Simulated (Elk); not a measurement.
The cell is the one relaxed in the Materials Project (mp-1785), not relaxed further here; entries there can be hypothetical.

A run on PrSb: DFT, PBE, all-electron APW+lo, Dirac cores, scalar-relativistic bands (Elk 11.2.3 with local patches). The input:

```
tasks
  0
  110
  115
  15

xctype
  20

rgkmax
  8.0

gmaxvr
  16.0

lmaxapw
  10

lmaxo
  7

lmaxi
  3

nrmtscf
  2.0

nempty
  8

epspot
  1e-06

epsengy
  1e-05

maxscl
  60

hmaxvr
  6.0

lradstp
  4

swidth
  0.001

mixtype
  0

beta0
  0.05

reducebf
  0.5

spinpol
  .true.

tforce
  .true.

sppath
  './'

avec
  0.00000000000 6.10197936206 6.10197936206
  6.10197936206 0.00000000000 6.10197936206
  6.10197936206 6.10197936206 0.00000000000

atoms
  2
  'Pr.in'
  1
  0.000000000000 0.000000000000 0.000000000000   0.000 0.000 -0.500
  'Sb.in'
  1
  0.500000000000 0.500000000000 0.500000000000   0.000 0.000 0.000

ngridk
  8 8 8
```

Sphere radii set in the species files: Pr 2.80, Sb 2.60 bohr.

Total energy and RMS change of the potential by loop (first and last loops):

| loop | E (Ha) | RMS ΔV (Ha) |
| --- | --- | --- |
| 1 | -15722.224995 | – |
| 2 | -15724.342831 | 2.12e+00 |
| 3 | -15726.140146 | 1.95e+00 |
| 4 | -15726.673491 | 1.84e+00 |
| 5 | -15726.925903 | 1.74e+00 |
| 53 | -15726.590640 | 1.48e-01 |
| 54 | -15726.586435 | 1.40e-01 |
| 55 | -15726.582436 | 1.33e-01 |
| 56 | -15726.578638 | 1.27e-01 |
| 57 | -15726.575027 | 1.20e-01 |
| 58 | -15726.571595 | 1.14e-01 |
| 59 | -15726.568333 | 1.09e-01 |
| 60 | -15726.565233 | – |

Task: Did this run give a result to trust?

Result: No. The loop stopped after 60 iterations without meeting its targets: with linear mixing, beta0 = 0.05 the potential settles too slowly.

Time and hardware: the Elk run behind this (2 atoms in its input) lasted 3.9 min of wall time on one thread (processor not recorded).
